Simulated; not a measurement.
MgO2:

```xyz
12
Lattice="4.8286 0.0000 0.0000 0.0000 4.8286 0.0000 0.0000 0.0000 4.8286" Properties=species:S:1:pos:R:3 pbc="T T T"
Mg    0.0000    0.0000    0.0000
Mg    2.4143    0.0000    2.4143
Mg    2.4143    2.4143    0.0000
Mg    0.0000    2.4143    2.4143
O     2.8461    4.3968    0.4318
O     4.3968    0.4318    2.8461
O     0.4318    2.8461    4.3968
O     1.9825    1.9825    1.9825
O     2.8461    2.8461    2.8461
O     4.3968    1.9825    0.4318
O     0.4318    4.3968    1.9825
O     1.9825    0.4318    4.3968
```

The cell is a database's computed one.

- Program: an electronic-structure code
- Task: relaxation of cell and atoms
- Functional: revPBE
- Potentials or basis: built-in PAW
- Cutoff: 420 eV (not typed: the program's choice for these potentials)
- k mesh: 6 × 6 × 6
- Occupations: fermi-dirac, width 0.05 eV
- Spin: no spin polarisation

At the start: volume 9.38 Å³/atom.

Q: Where does the relaxation end?

A: It ends after 8 steps and the volume is 10.06 Å³/atom (+7.2 %); space group Pa-3 (No. 205, to 0.05 Å).

The path:
```tsv
step	energy change (eV)	largest force (eV/Å)	volume (Å³)
1	0.0000	0.0208	112.58
2	-0.1361	0.0178	116.03
3	-0.1766	0.0104	119.71
4	-0.1756	0.0040	120.00
5	-0.2261	0.0021	120.00
6	-0.2247	0.0048	120.64
7	-0.2244	0.0020	120.70
8	-0.2279	0.0022	120.70
```

Final structure:
```cif
data_structure
_symmetry_space_group_name_H-M 'P 1'
_symmetry_Int_Tables_number 1
_cell_length_a 4.9421
_cell_length_b 4.9421
_cell_length_c 4.9421
_cell_angle_alpha 90.000
_cell_angle_beta 90.000
_cell_angle_gamma 90.000
_cell_volume 120.70
loop_
_atom_site_label
_atom_site_type_symbol
_atom_site_fract_x
_atom_site_fract_y
_atom_site_fract_z
_atom_site_occupancy
Mg1 Mg 0.00000 0.00000 0.00000 1
Mg2 Mg 0.50000 0.00000 0.50000 1
Mg3 Mg 0.50000 0.50000 0.00000 1
Mg4 Mg 0.00000 0.50000 0.50000 1
O1 O 0.58818 0.91182 0.08818 1
O2 O 0.91182 0.08818 0.58818 1
O3 O 0.08818 0.58818 0.91182 1
O4 O 0.41182 0.41182 0.41182 1
O5 O 0.58818 0.58818 0.58818 1
O6 O 0.91182 0.41182 0.08818 1
O7 O 0.08818 0.91182 0.41182 1
O8 O 0.41182 0.08818 0.91182 1
```

Caveat: the plane-wave basis is chosen anew once the cell has moved, so the energies of steps on either side of that aren't comparable; the pressure holds a Pulay correction of +0.7 GPa for the finite cutoff; the PAW data sets come from PBE, with cores solved anew for the run's functional, which leaves a small shift of forces and pressure.

Cost: the revPBE cell relaxation behind this (12 atoms in its input) took 11 s of wall time on 4 threads of Intel Xeon 6975P-C (Granite Rapids), with a peak memory of 0.56 GiB. The command was `dft run input.yaml --threads 4 --pin off --max-ram 11264MiB --backend cpu --events-out ev --progress --plain --runs-dir out`. The host was shared with other jobs. The program was a development build.
